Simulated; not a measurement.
**CaLa₂S₄ — 139La nuclear quadrupole resonance**

Cell: a computed structure from the Materials Project (it need not be an observed phase), taken as it stands.

Space group I-42d (No. 122); a = 8.6821, c = 8.7419 Å.

| site | Wyckoff | site symmetry | x | y | z |
| --- | --- | --- | --- | --- | --- |
| Ca | 4a | -4.. | 0.0000 | 0.0000 | 0.0000 |
| La | 8d | .2. | 0.8693 | 0.2500 | 0.6250 |
| S | 16e | 1 | 0.5719 | 0.3195 | 0.8043 |

One atom of each set is listed; the run and its k-mesh use a cell of 14 atoms with edges of 7.54, 7.54, 7.54 Å.

Level of theory: DFT, PBE, plane waves and PAW, scalar-relativistic, 420 eV cutoff, Γ-centred 5×5×5 k-points, Fermi–Dirac smearing 0.02 eV.

139La: I = 7/2, Q = 206.0 mb (year-2017 value). Static lattice, zero field.

(1) At which frequencies do the 139La NQR lines lie?

Results:

(1) For I = 7/2 and η = 0 the lines are |C_Q|/14 times 1, 2 and 3; η shifts the lowest up most.

```csv
site,atoms,V_zz (10²¹ V/m²),C_Q (MHz),η,line frequencies (MHz)
La,4,7.66,38.2,0.13,"2.88, 5.41, 8.16"
```

Without spin–orbit coupling (the program notes it for La) the gradients can shift by some per cent, and by up to a factor of two, as the program warns.

The run behind this (14 atoms in its input) took 2.1 min on one thread of Arm Neoverse N1. Launch command: `dft run input.yaml --threads 1 --pin off --max-ram 2560MiB --backend cpu --events-out ev --progress --plain --runs-dir out`. The host was shared, so the time is rough. The program was a development build.
